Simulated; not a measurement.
## Te2W (P6_3/mmc) at 3 levels of theory

One geometry, relaxed with PBE; plane waves with PAW potentials, scalar-relativistic. No spin polarisation. Gaps are the least over mesh and band path; pressure is positive in compression.

```yaml
crystal:
  lattice:
    - [3.55947, 0.00000, 0.00000]
    - [-1.77973, 3.08259, 0.00000]
    - [0.00000, 0.00000, 15.41989]
  atoms:
    - { symbol: Te, position: [0.33333, 0.66667, 0.86764] }
    - { symbol: Te, position: [0.66667, 0.33333, 0.13236] }
    - { symbol: Te, position: [0.66667, 0.33333, 0.36764] }
    - { symbol: Te, position: [0.33333, 0.66667, 0.63236] }
    - { symbol: W, position: [0.33333, 0.66667, 0.25000] }
    - { symbol: W, position: [0.66667, 0.33333, 0.75000] }
```

```tsv
level	cutoff (eV)	k mesh	gap (eV)	pressure (GPa)
PBE	420	12×12×2	1.00	0.0
r2SCAN	500	12×12×2	1.10	-1.3
LDA	420	12×12×2	0.97	-5.3
```

Spin-orbit coupling matters for the bands of heavy elements and is left out. The cell holds layers, chains or molecules and no dispersion correction was added, so their binding is poorly described.

It was relaxed from a Materials Project cell.

Wall time of the runs with 6 atoms in the input, where recorded: LDA single point, 76 s; PBE single point, 90 s; PBE cell relaxation, 96 s; r2SCAN single point, 1.7 min. They ran on one thread of Intel Xeon 6975P-C (Granite Rapids). Each time covers all that its run computed. The hosts were shared, so the times are rough. The program was a development build.
